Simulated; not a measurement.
CdWO4 single point

The input, for the program (plane waves, PAW):

```yaml
crystal:
  lattice:
    - [4.995176, 0.0, 0.0]
    - [0.0, 5.815592, 0.0]
    - [-0.131795, 0.0, 5.033064]
  atoms:
    - { symbol: Cd, position: [0.5, 0.6979, 0.25] }
    - { symbol: Cd, position: [0.5, 0.3021, 0.75] }
    - { symbol: W, position: [0.0, 0.1784, 0.25] }
    - { symbol: W, position: [0.0, 0.8216, 0.75] }
    - { symbol: O, position: [0.203, 0.096, 0.952] }
    - { symbol: O, position: [0.797, 0.096, 0.548] }
    - { symbol: O, position: [0.797, 0.904, 0.048] }
    - { symbol: O, position: [0.203, 0.904, 0.452] }
    - { symbol: O, position: [0.241, 0.371, 0.382] }
    - { symbol: O, position: [0.759, 0.371, 0.118] }
    - { symbol: O, position: [0.759, 0.629, 0.618] }
    - { symbol: O, position: [0.241, 0.629, 0.882] }
  symmetry: { tolerance: 0.0003 }
kpoints:
  mp_grid: { grid: [5, 5, 5], shift: [0, 0, 0] }
  band_path:
    path:
      - [0.0, 0.0, 0.0]
      - [0.0, 0.5, 0.0]
      - [0.0, 0.5, 0.5]
      - [0.0, 0.0, 0.5]
      - [0.0, 0.0, 0.0]
      - [-0.5, 0.0, 0.5]
      - [-0.5, 0.5, 0.5]
      - [0.0, 0.5, 0.0]
      - [-0.5, 0.5, 0.0]
      - [-0.5, 0.0, 0.0]
      - [0.0, 0.0, 0.0]
    npoints: 6
magnetization:
  spin_polarized: false
scf:
  occupations: { method: fermi_dirac }
  lower_state_search: "off"
  max_iter: 200
hamiltonian:
  pseudopotentials: { kind: paw }
  xc: pbe
basis:
  ecutwfc: 420
  fft_grid_basis: typed
output:
  forces: true
  stress: true
  eigenvalues: true
  bader: true
  populations: true
  elf: true
  write_potential: true
  volumetric_format: npy
  dos:
    e_range: [-12, 8]
    de: 0.05
    projected: { site_lists: { Cd: [Cd], O: [O], W: [W] } }
checkpoint:
  read: saved_state
```

The saved state is an earlier solution for the same cell, perhaps on another mesh. 

Output (shortened):

```
Pseudopotentials: kind: paw
Pseudopotential: Cd, paw, valence charge 20, recommended cutoff 420 eV (normal), Cd.paw
Pseudopotential: W, paw, valence charge 14, recommended cutoff 420 eV (normal), W.paw
Pseudopotential: O, paw, valence charge 6, recommended cutoff 420 eV (normal), O.paw
Functional definition: PBE
  exchange = pbe_x(kappa = kappa, mu = beta*pi^2/3)
  correlation = pbe_c(beta = beta)
Crystal: 12 atoms, lattice volume = 146.210 Å³
Basis set: ecut = 420 eV, 2865 PW (Γ), exchange–correlation on 72×80×72 points (8 copies of the dense FFT grid, shifted against one another)
Bands: 70, of which v1, the nominal top of the filled ones, is band 58 counted from 1 (57 counted from 0)
Symmetry: 4 space group operations
Space group: P2/c (ITA 13), of the structure as read, at distance tolerance 1.6e-3 Å
k-points: 39 of 125
Initial density: read from a saved state, or passed on in memory by an earlier SCF of this step, an earlier step, the calling program or the single point that the run made first
Functional: x = pbe(κ = 0.804, μ = 0.2195), c = pbe(β = 0.0667)
SCF iter   1: F=—  Δρ=7.29e-4  dr2=2.75e-4
SCF iter   2: F=—  Δρ=3.98e-4  dr2=9.70e-5
SCF iter   3: F=—  Δρ=1.84e-4  dr2=5.09e-5
SCF iter   4: F=—  Δρ=5.02e-5  dr2=1.86e-6
SCF iter   5: F=—  Δρ=9.49e-6  dr2=1.00e-7
SCF iter   6: F=-41820.3646 eV  Δρ=2.99e-6  dr2=1.52e-8
Free energy (F): -41820.3646 eV
Harris-Foulkes:  -41820.3646 eV  (|F-HF|=4.07e-9)
Internal energy: -41820.3646 eV  (E = F + TS)
E sigma→0 (E₀):  -41820.3646 eV
Entropy (-TS):    0.0000 eV (-0.000 meV/atom)
Fermi energy:    11.2382 eV
--- Per-component energies (eV) ---
  E_band       = -1287.8780
  E_kinetic    = 3315.0713
  E_local      = -11165.2708  (includes V_loc(G=0)·N_el)
  E_nonlocal   = 454.6149
  E_hartree    = 4700.1860
  E_xc         = -1474.7324
  E_vxc        = -1669.8321  (∫ρ·V_xc dr)
  E_paw        = -26560.8897  (= ΣΔE_a)
  E_vpaw       = -1622.8461  (= ΣTr[D̂ρ^β])
  E_aug_tail   = 0.0197  (compensation charges beyond the density's cutoff)
  E_ewald      = -11089.3636
  E_smearing   =  0.0000  (= −TS)
--- Forces (eV/Å), atoms counted from 1 ---
  atom   1  Cd     0.0000    -0.1658     0.0000
  atom   2  Cd     0.0000     0.1658     0.0000
  atom   3  W      0.0000    -0.7601     0.0000
  atom   4  W      0.0000     0.7601     0.0000
  atom   5  O      0.3892    -0.0997    -0.4307
  atom   6  O     -0.3892    -0.0997     0.4307
  atom   7  O     -0.3892     0.0997     0.4307
  atom   8  O      0.3892     0.0997    -0.4307
  atom   9  O      0.8988     0.8821     0.5770
  atom  10  O     -0.8988     0.8821    -0.5770
  atom  11  O     -0.8988    -0.8821    -0.5770
  atom  12  O      0.8988    -0.8821     0.5770
--- Stress (GPa, compression-positive) ---
       13.7625       0.0000       0.5896
        0.0000      12.9198       0.0000
        0.5896       0.0000      12.8224
  P = ⅓ Tr σ = 13.1682 GPa (131.682 kbar)
--- Löwdin populations: 12 sites ---
  site symbol       q [e]
     0     Cd     18.4797
     1     Cd     18.4797
     2      W     12.1865
     3      W     12.1865
     4      O      6.8076
     5      O      6.8076
     6      O      6.8076
     7      O      6.8076
     8      O      6.7139
     9      O      6.7139
    10      O      6.7139
    11      O      6.7139
  spilling = 0.0050 (of n_electrons = 116.0000)
--- Bader charges: 12 sites ---
  site symbol  charge [e]  shift [e]
     0     Cd      1.3765     0.0022
     1     Cd      1.3764     0.0022
     2      W      2.9999     0.0088
     3      W      2.9999     0.0088
     4      O     -1.1528     0.0008
     5      O     -1.1528     0.0008
     6      O     -1.1528     0.0008
     7      O     -1.1528     0.0008
     8      O     -1.0354     0.0025
     9      O     -1.0354     0.0025
    10      O     -1.0354     0.0025
    11      O     -1.0354     0.0025
```

Origin: a database entry at a rescaled volume. Caveats: atoms or cell far from equilibrium.

Cost: the run behind this (12 atoms in its input) needed 1.8 min on one thread (processor not recorded). The program was a development build.
